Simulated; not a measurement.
Runs of the program on MgB2. Symmetry: P6/mmm, No. 191, hexagonal system. Conventional cell: a = 3.085 Å, b = 3.085 Å, c = 3.523 Å, α = 90.00°, β = 90.00°, γ = 120.00°. Around Mg (site symmetry 6/mmm) lie 12 B at 2.51 Å. B (site symmetry -6m2) is surrounded by 3 B at 1.78 Å.

| level | cutoff (eV) | pressure (GPa) |
| --- | --- | --- |
| PBE | 269 | -0.9 |
| LDA | 272 | -7.5 |
| r2SCAN | 269 | (a) |
| PBEsol | 269 | -3.1 |

Alike in all rows: task band structure; potentials or basis all-electron LAPW, scalar-relativistic; no spin polarisation; cell as given; k mesh 10 × 10 × 8; smearing fermi-dirac 0.05 eV; basis error allowed 0.002 eV/atom.

Task: Fill in the values left out.

Result: (a) -2.1.

Timing: 4 timed runs behind this (inputs of 3 atoms) took 4 to 4.8 s of wall time each, on 2 threads of Arm Neoverse V2. The hosts were shared with other jobs. The program was a development build.
